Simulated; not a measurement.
# NiO2: the cost of one run

Method: DFT PBEsol, scalar-relativistic, plane waves, PAW.

4 further runs of the same task are left out: 1 that didn't finish, 3 set aside as unsound or not needed.

**1. The starting structure**

Symmetry: C2/m, No. 12, monoclinic system. The conventional cell has a = 4.821 Å, b = 2.784 Å, c = 4.893 Å, α = 90.00°, β = 108.98°, γ = 90.00°. Around Ni (site symmetry 2/m) lie 6 O at 1.86 Å. Around O (site symmetry m) lie 3 Ni at 1.86 Å.

Cell or atoms stand a little off a more symmetric structure (R-3m at a tolerance of 0.3 Å), so results at this geometry aren't those of that ideal crystal.

Structure file:

```xyz
3
Lattice="2.4104 -1.3918 -0.0005 2.4104 1.3918 -0.0005 -1.5902 0.0000 4.6271" Properties=species:S:1:pos:R:3 pbc="T T T"
Ni    0.0000    0.0000    0.0000
O     3.2141    0.0000    0.9320
O     0.0166    0.0000    3.6942
```

Origin of the cell: volume kept, shape and atoms relaxed. At PBEsol, an earlier run found 0.48 GPa for this cell of 10.348 Å³/atom (14×14×8 mesh), mesh gap 0.93 eV, no moment left.

**2. Bands on a fine mesh**

input.yaml

```yaml
crystal:
  lattice:
    - [2.4104216942, -1.3917518004, -0.0004740482]
    - [2.4104216942, 1.3917518004, -0.0004740482]
    - [-1.5902138133, 0.0, 4.627137672]
  atoms:
    - { symbol: Ni, position: [0.0, 0.0, 0.0] }
    - { symbol: O, position: [0.7331907804, 0.7331907804, 0.2015751579] }
    - { symbol: O, position: [0.2668092196, 0.2668092196, 0.7984248421] }
basis:
  ecutwfc: 420
  ecutrho_ratio: 4
kpoints:
  mp_grid: { grid: [14, 14, 8] }
hamiltonian:
  xc: pbesol
scf:
  occupations: { method: gaussian, width: 0.05 }
output:
  forces: true
  stress: true
  eigenvalues: true
  eigenstates:
    nscf_kmesh: { grid: [26, 26, 14] }
    de_dk: true
    e_range: [-2.5, 3.432674611133]
  write_density: true
  write_potential: true
  elf: true
  volumetric_format: npy
```

Run with:

```console
dft run input.yaml --threads 4 --pin off --max-ram 9216MiB --backend cpu --events-out ev --progress --plain --runs-dir out
```

Q: Estimate wall time and peak memory on 4 threads of Arm Neoverse N1, shared host.

About 27 s, with a peak of 1 GiB.
